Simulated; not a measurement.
# Putting H into Ti

Method: DFT PBE, scalar-relativistic, plane waves, PAW.

Plane waves to 420 eV, a k mesh through Γ of 14×14×14 on the computed 1-atom cell and Gaussian smearing (0.10 eV); no spin polarisation for the host; each changed cell takes a mesh and smearing chosen by its own gap and starts from the host's moments or customary ones, or runs without spin. Cells and atoms are relaxed to the nearest stationary point that keeps the symmetry of their start (forces under 0.02 to 0.04 eV/Å, stress under 0.1 to 0.2 GPa); energies are at zero smearing, without zero-point or thermal terms.

Relaxed host (gap on the mesh 0 eV):

```yaml
crystal:
  lattice:
    - [0.00000, 2.05634, 2.05634]
    - [2.05634, 0.00000, 2.05634]
    - [2.05634, 2.05634, 0.00000]
  atoms:
    - { symbol: Ti, position: [0.00000, 0.00000, 0.00000] }
```

Cases: (1) 1 H in a 1×1×1 repeat of the cell, at (0.500 0.500 0.500) in fractions of that repeat, 2.06 Å from the nearest atom of the relaxed host; (2) 1 H in a 2×2×2 repeat of the cell, at (0.250 0.250 0.250) in fractions of that repeat, 2.06 Å from the nearest atom of the relaxed host.

The table gives the energy per H taken from half an H2 molecule (negative: uptake is favourable), the swelling and the final surroundings.

| case | formula | energy per H (eV) | ΔV (%) | principal strains (%) | nearest host atoms of the first H | gap (eV) |
| --- | --- | --- | --- | --- | --- | --- |
| 1 | TiH | -0.71 | +5.7 | +1.9 +1.9 +1.9 | 6 (Ti) from 2.09 Å | 0 |
| 2 | Ti8H | -0.72 | +0.9 | +0.3 +0.3 +0.3 | 6 (Ti) from 2.10 Å | 0 |

Each ion keeps what symmetry its start has, so a lower place off a symmetric site can be missed, above all for H.

Relaxed structure of case 2, the lowest per ion:

```
Ti H
1.0
     0.00000    4.12555    4.12555
     4.12555    0.00000    4.12555
     4.12555    4.12555    0.00000
Ti H
8 1
Cartesian
  0.0000 0.0000 0.0000
  2.0628 2.0628 -0.0378
  2.0628 -0.0378 2.0628
  4.1633 2.0628 2.0628
  -0.0378 2.0628 2.0628
  2.0628 4.1633 2.0628
  2.0628 2.0628 4.1633
  4.1255 4.1255 4.1255
  2.0628 2.0628 2.0628
```

This form of Ti (Fm-3m) lies 0.06 eV/atom over the element's standard state.

Cost: 5 runs of about 3.3 core-minutes in all, on Arm Neoverse V2 (shared hosts).